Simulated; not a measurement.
**Symmetry broken, then relaxed in GaN**

Method: DFT PBE, scalar-relativistic, plane waves, PAW. The runs took a 420 eV cutoff, a Γ-centred 6×6×6 mesh and Gaussian smearing (0.05 eV). No spin polarisation. Energies are free energies at this smearing, counted from the undisturbed cell; pressure is positive in compression.

Zero of the scan (relaxed at this level; this zinc-blende form isn't the usual structure):

```xyz
8
Lattice="4.5485 0.0000 0.0000 0.0000 -4.5485 0.0000 0.0000 0.0000 -4.5485" Properties=species:S:1:pos:R:3 pbc="T T T"
Ga    0.0000    0.0000    0.0000
Ga    2.2742   -2.2742    0.0000
Ga    2.2742    0.0000   -2.2742
Ga    0.0000   -2.2742   -2.2742
N     3.4114   -3.4114   -3.4114
N     1.1371   -1.1371   -3.4114
N     1.1371   -3.4114   -1.1371
N     3.4114   -1.1371   -1.1371
```

The atoms are displaced (Å, in the unstrained cell):

```csv
atom,ux,uy,uz
Ga1,-0.044,0.163,0.001
Ga2,0.250,-0.188,0.219
Ga3,-0.347,0.552,0.283
Ga4,-0.073,-0.205,0.200
N5,-0.112,-0.117,-0.166
N6,0.279,0.018,-0.182
N7,0.175,-0.139,0.241
N8,-0.129,-0.083,-0.596
```

Cell and atoms are then relaxed.

Question: Does the relaxation return to the undisturbed structure?

Answer: Yes (up to a choice of domain or origin): same space group and volume, and an energy 0.0 meV/atom from it. The disturbance itself cost 2063.5 meV/atom. The final space group reads F-43m (tolerance 0.05 Å) and the volume changes by 0.01 %.

Final structure:

```
Ga N
1.0
     4.54870   -0.00001   -0.00001
     0.00001   -4.54863    0.00000
     0.00001    0.00000   -4.54841
Ga N
4 4
Direct
  0.00000 0.00000 0.00000
  0.50000 0.50000 0.00000
  0.50001 0.00000 0.50000
  0.00000 0.50000 0.50000
  0.75000 0.75000 0.75000
  0.25000 0.25000 0.75000
  0.25000 0.75000 0.25000
  0.75000 0.25000 0.25000
```

The relaxation, step by step (energy from the first step; small jumps at an unchanged geometry come where the plane waves are selected anew for the new cell):

| step | ΔE (meV/atom) | largest force component (eV/Å) | pressure (GPa) |
| --- | --- | --- | --- |
| 1 | 0.0 | 34.322 | 48.43 |
| 2 | -1221.0 | 11.623 | 15.63 |
| 3 | -1788.0 | 4.984 | 3.42 |
| 4 | -2018.4 | 1.888 | 0.88 |
| 5 | -2063.4 | 0.025 | -0.06 |
| 6 | -2063.4 | 0.000 | -0.02 |
| 7 | -2063.4 | 0.000 | -0.01 |

Cost: 3 runs of about 2.8 core-minutes in all, on AMD EPYC 9R45 (Zen 5) (shared hosts).